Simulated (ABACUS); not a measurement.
# PbI2 (P-3m1) in ABACUS: further runs, part 2 of 2

ABACUS 3.10.1. Earlier steps stand in the parts before.

## 3. Relaxation of cell and atoms, PBE

File run_abacus.py:

```python
"""ABACUS run from a structure file: ASE reads it, the script writes STRU, KPT and INPUT."""
import re
import subprocess
import spglib
from ase import Atoms
from ase.io import read
from ase.units import Bohr

atoms = read("PbI2.cif")
cell, frac, numbers = spglib.standardize_cell((atoms.cell[:], atoms.get_scaled_positions(), atoms.numbers), to_primitive=True, symprec=1e-4)
atoms = Atoms(numbers=numbers, cell=cell, scaled_positions=frac, pbc=True)  # the primitive cell
atoms = atoms[(-atoms.numbers).argsort(kind="stable")]  # ABACUS lists atoms element by element
pseudo = {'Pb': 'Pb.upf', 'I': 'I.upf'}
orbital = {'Pb': 'Pb_confined-atom_8au_2s2p2d.orb', 'I': 'I_confined-atom_8au_2s2p1d.orb'}
magmoms = None
kmesh = [6, 6, 4]
params = {
    'suffix': 'PbI2',
    'calculation': 'cell-relax',
    'basis_type': 'lcao',
    'pseudo_dir': './',
    'orbital_dir': './',
    'symmetry': 1,
    'dft_functional': 'pbe',
    'ecutwfc': 100,
    'pseudo_rcut': 10,
    'nspin': 1,
    'nbands': 18,
    'ks_solver': 'genelpa',
    'smearing_method': 'fd',
    'smearing_sigma': 0.00367493,
    'scf_thr': 1e-07,
    'scf_nmax': 100,
    'mixing_type': 'broyden',
    'mixing_beta': 0.7,
    'cal_force': 1,
    'cal_stress': 1,
    'out_mul': 1,
    'relax_nmax': 60,
    'force_thr_ev': 0.02,
    'relax_method': 'cg',
    'out_stru': 1,
    'stress_thr': 0.5,
}

symbols = atoms.get_chemical_symbols()
elements = list(dict.fromkeys(symbols))
lines = ["ATOMIC_SPECIES"] + [f"{e} {atoms.get_masses()[symbols.index(e)]:.4f} {pseudo[e]}" for e in elements]
if orbital:
    lines += ["", "NUMERICAL_ORBITAL"] + [orbital[e] for e in elements]
lines += ["", "LATTICE_CONSTANT", f"{1 / Bohr:.10f}", "", "LATTICE_VECTORS"]
lines += [" ".join(f"{x:.10f}" for x in v) for v in atoms.cell]
lines += ["", "ATOMIC_POSITIONS", "Direct"]
for e in elements:
    lines += ["", e, "0.0", str(symbols.count(e))]
    for i, p in enumerate(atoms.get_scaled_positions(wrap=False)):
        if symbols[i] == e:
            mag = "" if magmoms is None else " mag " + " ".join(str(x) for x in (magmoms[i] if isinstance(magmoms[i], list) else [magmoms[i]]))
            lines.append(" ".join(f"{x:.10f}" for x in p) + " 1 1 1" + mag)
open("STRU", "w").write("\n".join(lines) + "\n")
open("KPT", "w").write("K_POINTS\n0\nGamma\n%d %d %d 0 0 0\n" % tuple(kmesh))
open("INPUT", "w").write("INPUT_PARAMETERS\n" + "".join(f"{k:<20s}{v}\n" for k, v in params.items()))

done = subprocess.run(['mpirun', '-np', '4', 'abacus'])
if done.returncode:
    raise SystemExit(done.returncode)
log = open("OUT.PbI2/running_cell-relax.log").read()
print("final energy (eV):", re.findall(r"FINAL_ETOT_IS (\S+)", log))
```

File PbI2.cif:

```cif
data_PbI2
_cell_length_a 4.55500000
_cell_length_b 4.55500000
_cell_length_c 6.97700000
_cell_angle_alpha 90.00000000
_cell_angle_beta 90.00000000
_cell_angle_gamma 120.00000000
_space_group_name_H-M_alt 'P-3m1'
_space_group_name_Hall '-P 3 2"'
_space_group_IT_number 164
loop_
_space_group_symop_operation_xyz
'x,y,z'
'-x,-y,-z'
'-y,x-y,z'
'y,-x+y,-z'
'-x+y,-x,z'
'x-y,x,-z'
'y,x,-z'
'-y,-x,z'
'x-y,-y,-z'
'-x+y,y,z'
'-x,-x+y,-z'
'x,x-y,z'
loop_
_atom_site_label
_atom_site_type_symbol
_atom_site_symmetry_multiplicity
_atom_site_Wyckoff_symbol
_atom_site_fract_x
_atom_site_fract_y
_atom_site_fract_z
_atom_site_occupancy
Pb1 Pb 1 a 0.0000000000 0.0000000000 0.0000000000 1
I1 I 2 d 0.6666666667 0.3333333333 0.7350000000 1
```

Potentials or basis: unnamed-code NC PBE, DZP LCAO (the cutoffs set its grid).

Launch:

```sh
$ OMP_NUM_THREADS=1 python run_abacus.py > log
```

running log:

```text
[... set-up lines left out ...]
 LCAO ALGORITHM --------------- ION=   1  ELEC=   1--------------------------------

 Density error is 0.0473089916421
----------------------------------------------------------
     Energy           Rydberg                 eV
----------------------------------------------------------
 E_KohnSham     -217.4810794485      -2958.9818876907
 E_Harris       -218.7355106354      -2976.0492995810
 E_Fermi        0.3826146019         5.2057387236
----------------------------------------------------------

 LCAO ALGORITHM --------------- ION=   1  ELEC=   2--------------------------------

 Density error is 0.013915122543
----------------------------------------------------------
     Energy           Rydberg                 eV
----------------------------------------------------------
 E_KohnSham     -217.4983585527      -2959.2169819638
 E_Harris       -216.8374296191      -2950.2245824934
 E_Fermi        0.3915297640         5.3270357271
----------------------------------------------------------

 LCAO ALGORITHM --------------- ION=   1  ELEC=   3--------------------------------

 Density error is 0.00391929316583
----------------------------------------------------------
     Energy           Rydberg                 eV
----------------------------------------------------------
 E_KohnSham     -217.4999758633      -2959.2389866029
 E_Harris       -217.5177806078      -2959.4812325799
 E_Fermi        0.3837054852         5.2205809521
----------------------------------------------------------
[... 1654 lines left out ...]
 correction force for each atom along direction 1 is -0.000000
 correction force for each atom along direction 2 is -0.000000
 correction force for each atom along direction 3 is 0.000000
------------------------------------------------------------------------------------------
 TOTAL-FORCE (eV/Angstrom)
------------------------------------------------------------------------------------------
                       Pb1         0.0000000000         0.0000000000         0.0000000000
                        I1         0.0000000000         0.0000000000        -0.0094245495
                        I2         0.0000000000         0.0000000000         0.0094245495
------------------------------------------------------------------------------------------

----------------------------------------------------------------
 TOTAL-STRESS (KBAR)
----------------------------------------------------------------
         0.2387568134         0.0000000000         0.0000000000
         0.0000000000         0.2387568134        -0.0000000000
         0.0000000000         0.0000000000         0.1595338812
----------------------------------------------------------------
 TOTAL-PRESSURE: 0.212349 KBAR

 Largest gradient in force is 0.009425 eV/A.
 Threshold is 0.020000 eV/A.

 Largest gradient in stress is 0.238757 kbar.
 Threshold is 0.500000 kbar.

 Relaxation is converged!

 --------------------------------------------
 !FINAL_ETOT_IS -2959.3011606717718678 eV
 --------------------------------------------
```

Results:

- Free energy: -2959.3012 eV
- Relaxed volume: 41.52 Å³/atom
- Relaxed cell: a = 4.605 Å, b = 4.605 Å, c = 6.783 Å, α = 90.00°, β = 90.00°, γ = 120.00°
- Space group after relaxing (to 0.05 Å): P-3m1 (No. 164)
- Energy gained by relaxing: 20.6 meV/atom
- Ionic steps: 17
- Pressure after relaxing: 0.0 GPa
- Largest force after relaxing: 0.009 eV/Å
- Mulliken charges: Pb -0.82; I +0.41 e

Forces in eV/Å, atoms in the order of the input:
```
Pb   0.000  0.000  0.000
I    0.000  0.000 -0.009
I    0.000  0.000  0.009
```

The path:
| step | energy change (eV) | largest force (eV/Å) | pressure (GPa) | volume (Å³) |
| --- | --- | --- | --- | --- |
| 1 | 0.0000 | 0.5278 | 1.59 | 125.36 |
| 2 | -0.0322 | 0.0318 | -0.73 | 133.34 |
| 3 | -0.0372 | 0.1564 | -0.17 | 131.11 |
| 4 | -0.0404 | 0.1475 | -0.15 | 130.53 |
| 5 | -0.0487 | 0.1188 | -0.11 | 128.82 |
| 6 | -0.0509 | 0.1225 | -0.04 | 128.13 |
| 7 | -0.0558 | 0.1310 | 0.19 | 126.08 |
| 8 | -0.0573 | 0.0687 | -0.10 | 126.93 |
| 9 | -0.0573 | 0.0567 | -0.15 | 127.09 |
| 10 | -0.0584 | 0.0499 | -0.14 | 126.76 |
| 11 | -0.0607 | 0.0279 | -0.08 | 125.75 |
| 12 | -0.0608 | 0.0491 | 0.04 | 125.27 |
| 13 | -0.0608 | 0.0452 | 0.02 | 125.35 |
| 14 | -0.0611 | 0.0335 | -0.01 | 125.31 |
| 15 | -0.0616 | 0.0017 | -0.10 | 125.18 |
| 16 | -0.0617 | 0.0013 | -0.07 | 125.01 |
| 17 | -0.0618 | 0.0094 | 0.02 | 124.55 |

Final structure:
```
Pb I
1.0
     4.60478    0.00000    0.00000
    -2.30239    3.98786    0.00000
     0.00000    0.00000    6.78277
Pb I
1 2
Direct
  0.00000 0.00000 0.00000
  0.66667 0.33333 0.71724
  0.33333 0.66667 0.28276
```

Caveat: the atomic orbitals were generated for these runs and aren't a published set; Mulliken charges move with the basis; this functional lacks dispersion, which binds the layers, so the pressure and a relaxed spacing across them are unreliable; the basis of atomic orbitals isn't converged, which shifts pressures, moduli and gaps.
